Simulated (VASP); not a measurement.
# CoH (Fm-3m) in VASP: notebook

One crystal, CoH, is run at these levels: LDA; tasks: single point.

Everything below comes from runs of VASP 6.6.1. Logs are shortened: lines on timing, memory, paths and dates and some standing lists are left out, and cuts for length are marked.

### Step 1. The crystal as given

Symmetry: Fm-3m, No. 225, cubic system. Conventional cell: a = 3.686 Å, b = 3.686 Å, c = 3.686 Å, α = 90.00°, β = 90.00°, γ = 90.00°. Around Co (site symmetry m-3m) lie 6 H at 1.84 Å. H (site symmetry m-3m) has 6 Co at 1.84 Å as nearest neighbours.

The cell comes from a database or a generator and needn't be the stable form of this composition.

### Step 2. Single point, LDA, collinear spin, ferromagnetic start

INCAR

```
  PREC = Accurate
  ENCUT = 460
  EDIFF = 1E-5
  ISMEAR = 0
  SIGMA = 0.05
  LREAL = False
  LASPH = True
  NELM = 100
  ALGO = Normal
  ISIF = 2
  LWAVE = False
  LCHARG = False
  ISPIN = 2
  MAGMOM = 2 0
  LORBIT = 11
  LMAXMIX = 4
  GGA = CA
  ADDGRID = False
```

KPOINTS

```
Automatic mesh
0
Gamma
  5 5 5
```

POSCAR

```
CoH
1.0
    0.0000000000      1.8429617100      1.8429617100
    1.8429617100      0.0000000000      1.8429617100
    1.8429617100      1.8429617100      0.0000000000
Co H
1 1
Direct
    0.0000000000      0.0000000000      0.0000000000
    0.5000000000      0.5000000000      0.5000000000
```

Potentials or basis: VASP PAW LDA potentials, release 64 (Co, H_s).

Started as:

```
> cat potpaw_LDA.64/Co/POTCAR potpaw_LDA.64/H_s/POTCAR > POTCAR
> mpirun -np 1 vasp_std > vasp.out
```

OUTCAR:

```text
PREC = Accurate
   ENCUT = 460
   EDIFF = 1E-5
   ISMEAR = 0
   LREAL = False
   LASPH = True
   NELM = 100
   ISIF = 2
   ISPIN = 2
   LORBIT = 11
   GGA = CA

 Found     10 irreducible k-points:

 Following reciprocal coordinates:
            Coordinates               Weight
  0.000000  0.000000  0.000000      1.000000
  0.200000  0.000000  0.000000      8.000000
  0.400000  0.000000  0.000000      8.000000
  0.200000  0.200000  0.000000      6.000000
  0.400000  0.200000  0.000000     24.000000
 -0.400000  0.200000  0.000000     24.000000
   k-points           NKPTS =     10   k-points in BZ     NKDIM =     10   number of bands    NBANDS=     10
   number of dos      NEDOS =    301   number of ions     NIONS =      2
   total plane-waves  NPLWV =   5832
   dimension x,y,z NGX =    18 NGY =   18 NGZ =   18
   dimension x,y,z NGXF=    36 NGYF=   36 NGZF=   36
   ions per type =               1   1
   NGX,Y,Z   is equivalent  to a cutoff of  11.48, 11.48, 11.48 a.u.
   NGXF,Y,Z  is equivalent  to a cutoff of  22.96, 22.96, 22.96 a.u.
 SYSTEM =  unknown system
   PREC   = accura    normal or accurate (medium, high low for compatibility)
   ISTART =      0    job   : 0-new  1-cont  2-samecut
   ICHARG =      2    charge: 1-file 2-atom 10-const
   ISPIN  =      2    spin polarized calculation?
   LNONCOLLINEAR =      F non collinear calculations
   LSORBIT =      F    spin-orbit coupling
   LASPH  =      T    aspherical Exc in radial PAW
   ENCUT  =  460.0 eV  33.81 Ry    5.81 a.u.   4.56  4.56  4.56*2*pi/ulx,y,z
   NELM   =    100;   NELMIN=  2; NELMDL= -5     # of ELM steps
   EDIFF  = 0.1E-04   stopping-criterion for ELM
   LREAL  =      F    real-space projection
   EDIFFG = 0.1E-03   stopping-criterion for IOM
   NSW    =      0    number of steps for IOM
   IBRION =     -1    ionic relax: 0-MD 1-quasi-New 2-CG
[... 14 lines left out ...]
     AMIX     =   0.40;   BMIX     =  1.00
     AMIX_MAG =   1.60;   BMIX_MAG =  1.00
  volume/ion in A,a.u.               =       6.26        42.24
  Fermi-wavevector in a.u.,A,eV,Ry     =   1.518968  2.870433 31.392214  2.307263
  Thomas-Fermi vector in A             =   2.628017
   LORBIT       =     11    0 simple, 1 ext, 2 COOP (PROOUT), +10 PAW based schemes
   GGA     = CA    functional components
[... 5 lines left out ...]
 spin polarized calculation
 Gauss-broadening in eV      SIGMA  =   0.05
  energy-cutoff  :      460.00
  volume of cell :       12.52
 maximum number of plane-waves:       291
 NGX is ok and might be reduce to    18
   NGX =  9   NGY =  9   NGZ =  9

 number of electron      10.0000000 magnetization       2.0000000

 number of electron       9.9999992 magnetization       1.0407375

 Free energy of the ion-electron system (eV)
  ---------------------------------------------------
  ext. energy  EPLUGINS =         0.00000000
  ---------------------------------------------------
  free energy    TOTEN  =       -11.79009714 eV

  energy without entropy =      -11.78337342  energy(sigma->0) =      -11.78673528

 E-fermi :  10.1379     XC(G=0): -13.7050

 val. band max:       10.1055897014   @ k =   0.4000   0.4000   0.0000
 cond. band min:      10.1546705408   @ k =   0.4000   0.2000   0.0000
 fundamental gap:      0.0490808395
 Fermi energy:        10.1379455868

 spin component 1

 k-point     1 :       0.0000    0.0000    0.0000
  band No.  band energies     occupation
      1      -2.4258      1.00000
      2       7.4545      1.00000
      3       7.4545      1.00000
      4       7.4545      1.00000
      5       8.5234      1.00000
      6       8.5234      1.00000
      7      25.0918      0.00000
      8      30.6325      0.00000
      9      31.1432      0.00000
     10      31.1432      0.00000

 k-point     2 :       0.2000    0.0000    0.0000
  band No.  band energies     occupation
      1      -1.1223      1.00000
      2       7.0168      1.00000
      3       7.6305      1.00000
      4       7.6305      1.00000
      5       8.4826      1.00000
      6       8.4826      1.00000
      7      20.2574      0.00000
      8      26.7490      0.00000
      9      30.6599      0.00000
     10      30.6599      0.00000

 k-point     3 :       0.4000    0.0000    0.0000
  band No.  band energies     occupation
      1       2.1974      1.00000
      2       5.6315      1.00000
      3       7.3471      1.00000
      4       7.3471      1.00000
      5       9.0948      1.00000
      6       9.0948      1.00000
      7      14.8936      0.00000
      8      23.1801      0.00000
      9      30.6373      0.00000
     10      30.6373      0.00000

 k-point     4 :       0.2000    0.2000    0.0000
  band No.  band energies     occupation
      1      -0.7805      1.00000
      2       6.8070      1.00000
      3       7.8182      1.00000
      4       7.9832      1.00000
      5       7.9832      1.00000
      6       8.7649      1.00000
      7      20.9548      0.00000
      8      26.4862      0.00000
      9      26.4862      0.00000
     10      28.5736      0.00000

 k-point     5 :       0.4000    0.2000    0.0000
  band No.  band energies     occupation
      1       1.4835      1.00000
      2       6.1960      1.00000
      3       7.1631      1.00000
      4       8.0328      1.00000
      5       9.1740      1.00000
      6       9.2035      1.00000
      7      16.7474      0.00000
      8      21.8542      0.00000
      9      24.9932      0.00000
     10      28.1141      0.00000

 k-point     6 :      -0.4000    0.2000    0.0000
  band No.  band energies     occupation
      1       3.1303      1.00000
      2       5.4908      1.00000
      3       7.1087      1.00000
      4       7.7818      1.00000
      5       9.0613      1.00000
      6      10.2881      0.00001
      7      14.3981      0.00000
      8      19.7208      0.00000
      9      26.5237      0.00000
     10      26.8129      0.00000

 [... further k-points ...]

 spin component 2

 k-point     1 :       0.0000    0.0000    0.0000
  band No.  band energies     occupation
      1      -2.3694      1.00000
      2       8.4724      1.00000
      3       8.4724      1.00000
      4       8.4724      1.00000
      5       9.4236      1.00000
      6       9.4236      1.00000
      7      25.0908      0.00000
      8      30.6472      0.00000
      9      31.2169      0.00000
     10      31.2169      0.00000

 k-point     2 :       0.2000    0.0000    0.0000
  band No.  band energies     occupation
      1      -1.0664      1.00000
      2       7.9474      1.00000
      3       8.6151      1.00000
      4       8.6151      1.00000
      5       9.4167      1.00000
      6       9.4167      1.00000
      7      20.3954      0.00000
      8      26.9526      0.00000
      9      30.8585      0.00000
     10      30.8585      0.00000

 k-point     3 :       0.4000    0.0000    0.0000
  band No.  band energies     occupation
      1       2.2680      1.00000
      2       6.2312      1.00000
      3       8.2238      1.00000
      4       8.2238      1.00000
      5      10.1590      0.27570
      6      10.1590      0.27569
      7      15.4947      0.00000
      8      23.2412      0.00000
      9      30.8819      0.00000
     10      30.8819      0.00000

 k-point     4 :       0.2000    0.2000    0.0000
  band No.  band energies     occupation
      1      -0.7209      1.00000
      2       7.7526      1.00000
      3       8.6202      1.00000
      4       9.0257      1.00000
      5       9.0257      1.00000
      6       9.6787      1.00000
      7      21.0478      0.00000
      8      26.7153      0.00000
      9      26.7153      0.00000
     10      28.8446      0.00000

 k-point     5 :       0.4000    0.2000    0.0000
  band No.  band energies     occupation
      1       1.5801      1.00000
      2       6.9895      1.00000
      3       7.9554      1.00000
      4       8.9704      1.00000
      5      10.1547      0.31809
      6      10.2552      0.00046
      7      17.1239      0.00000
      8      22.1169      0.00000
      9      25.2229      0.00000
     10      28.4061      0.00000

 k-point     6 :      -0.4000    0.2000    0.0000
  band No.  band energies     occupation
      1       3.2651      1.00000
      2       6.1216      1.00000
      3       7.9362      1.00000
      4       8.6496      1.00000
      5      10.1572      0.29266
      6      11.1849      0.00000
      7      15.0337      0.00000
      8      20.0136      0.00000
      9      26.7142      0.00000
     10      27.0554      0.00000

 [... further k-points ...]

------------------------ aborting loop because EDIFF is reached ----------------------------------------

  FORCE on cell =-STRESS in cart. coord.  units (eV):
  Direction    XX          YY          ZZ          XY          YZ          ZX
  --------------------------------------------------------------------------------------
  -------------------------------------------------------------------------------------
  Total       -1.0944957     -1.0944957     -1.0944957      0.0000000      0.0000000      0.0000000
  in kB     -140.0701865   -140.0701865   -140.0701865      0.0000000      0.0000000      0.0000000
  external PRESSURE =    -140.0701865 kB  Pullay stress =       0.0000000 kB

 VOLUME and BASIS-vectors are now :
 -----------------------------------------------------------------------------
  energy-cutoff  :      460.00
  volume of cell :       12.52
      direct lattice vectors                 reciprocal lattice vectors
     0.000000000  1.842961710  1.842961710    -0.271302435  0.271302435  0.271302435
     1.842961710  0.000000000  1.842961710     0.271302435 -0.271302435  0.271302435
     1.842961710  1.842961710  0.000000000     0.271302435  0.271302435 -0.271302435

 POSITION                                       TOTAL-FORCE (eV/Angst)
 -----------------------------------------------------------------------------------
      0.00000      0.00000      0.00000        -0.000000      0.000000      0.000000
      1.84296      1.84296      1.84296         0.000000     -0.000000     -0.000000
 -----------------------------------------------------------------------------------
    total drift:                               -0.000000      0.000000      0.000000

  FREE ENERGIE OF THE ION-ELECTRON SYSTEM (eV)
  ---------------------------------------------------
  free  energy   TOTEN  =       -11.7900971367 eV

  energy  without entropy=      -11.7833734216  energy(sigma->0) =      -11.78673528

 total charge

# of ion       s       p       d       tot
------------------------------------------
    1        0.403   0.545   7.451   8.399
    2        0.677   0.093   0.000   0.770
--------------------------------------------------
tot          1.080   0.638   7.451   9.169

 magnetization (x)

# of ion       s       p       d       tot
------------------------------------------
    1       -0.006  -0.015   1.083   1.062
    2       -0.012  -0.006   0.000  -0.017
--------------------------------------------------
tot         -0.018  -0.020   1.083   1.044
```

Wall time 2.2 s (1 thread of Intel Xeon 6975P-C (Granite Rapids), shared host); peak memory 0.11 GiB.

The run converged, but some of its settings lie outside the range that counts as converged, so its numbers aren't taken as properties of the crystal.

Results:

```
Free energy                                           : -11.7901 eV
Pressure                                              : -14.0 GPa
Band gap on the k mesh                                : none (metal or under the smearing width)
Net moment                                            : 1.04 μB per cell
Site moments                                          : Co +1.06; H -0.02 μB
Valence electrons inside the program's atomic spheres : Co 8.40; H 0.77
```

Caveat: the k mesh is coarse (spacing up to 0.59 Å⁻¹), so the values aren't converged.

### Step 3. Single point, LDA, collinear spin, ferromagnetic start

INCAR: that of step 2 with these lines changed.

```diff
@@ -2,3 +2,3 @@
   ENCUT = 460
-  EDIFF = 1E-5
+  EDIFF = 1E-6
   ISMEAR = 0
@@ -17,2 +17,2 @@
   GGA = CA
-  ADDGRID = False
+  ADDGRID = True
```

KPOINTS is that of step 2.

POSCAR is that of step 2.

Potentials or basis: VASP PAW LDA potentials, release 64 (Co, H_s).

Started as:

```
> cat potpaw_LDA.64/Co/POTCAR potpaw_LDA.64/H_s/POTCAR > POTCAR
> mpirun -np 1 vasp_std > vasp.out
```

Wall time 5.7 s (1 thread of Intel Xeon 6975P-C (Granite Rapids), shared host); peak memory 0.15 GiB.

The run converged, but some of its settings lie outside the range that counts as converged, so its numbers aren't taken as properties of the crystal.

Results:

| Property | Result |
| --- | --- |
| Free energy | -11.7901 eV |
| Pressure | -14.1 GPa |
| Band gap on the k mesh | none (metal or under the smearing width) |
| Net moment | 1.04 μB per cell |
| Site moments | Co +1.06; H -0.02 μB |
| Valence electrons inside the program's atomic spheres | Co 8.40; H 0.77 |

Caveat: the k mesh is coarse (spacing up to 0.59 Å⁻¹), so the values aren't converged.

### Step 4. The reference run

An earlier run on the cell as given: functional PBE; potentials or basis VASP PAW PBE potentials, release 64 (Co, H); cutoff 520 eV; k mesh 12 × 12 × 12; occupations fermi-dirac, width 0.05 eV; collinear spin, ferromagnetic start; starting moments [2.0, 0.0] μB.

* Pressure: 2.3 GPa
* Band gap on the k mesh: none (metal or under the smearing width)
* Net moment: 1.16 μB per cell
* Site moments: Co +1.20; H -0.01 μB
* Valence electrons inside the program's atomic spheres: Co 8.37; H 0.55
